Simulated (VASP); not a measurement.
**Hf2H2Pd under changes of volume**

One of the cells (12.416 Å³/atom); the others are scaled copies at fixed shape and fractional positions:

```
Hf Pd H
1.0
    -1.60957    1.60957    5.99044
     1.60957   -1.60957    5.99044
     1.60957    1.60957   -5.99044
Hf Pd H
2 1 2
Direct
  0.35863 0.35863 0.00000
  0.64136 0.64136 0.00000
  0.00000 0.00000 0.00000
  0.25000 0.75000 0.50000
  0.75000 0.25000 0.50000
```

The cell comes from a database or a generator and needn't be the stable form of this composition.

| Quantity | Value |
| --- | --- |
| Program | VASP 6.6.1 |
| Functional | PBE |
| Potentials or basis | VASP PAW PBE potentials, release 64 (Hf_pv, Pd, H) |
| Cutoff | 520 eV |
| k mesh | 11 × 11 × 11 |
| Occupations | fermi-dirac, width 0.05 eV |
| Spin | no spin polarisation |

```tsv
volume (Å³/atom)	energy over the lowest point (meV/atom)	pressure (GPa)	largest force (eV/Å)
11.909	?	?	?
12.162	7.32	6.3	0.200
12.416	0.00	2.8	0.149
12.922	0.51	-3.1	0.063
13.176	7.36	-5.6	0.027
```

Question: What does the run at 11.909 Å³/atom give?

Answer: Energy over the lowest point 20.43 meV/atom; pressure 10.2 GPa; largest force 0.256 eV/Å.

Worked out: A Birch-Murnaghan fit of order 2 (a polynomial in V^(-2/3)) to the other rows has its minimum at 12.65 Å³/atom with B0 = V·E''(V) = 149 GPa at fixed shape and positions, which overstates the stiffness. It gives 20.33 meV/atom at 11.909 Å³/atom, against the run's 20.43, and -dE/dV = 10.2 GPa, against 10.2.

Energies are extrapolated to zero smearing.

Timing: 5 timed runs behind this (PBE equation of state; inputs of 5 atoms) took 7.4 to 10 min of wall time each (median 8.1 min), on one MPI rank of Intel Xeon Platinum 8488C (Sapphire Rapids). Launch command: `mpirun -np 1 vasp_std > vasp.out`. The hosts were shared with other jobs, which can slow a run.
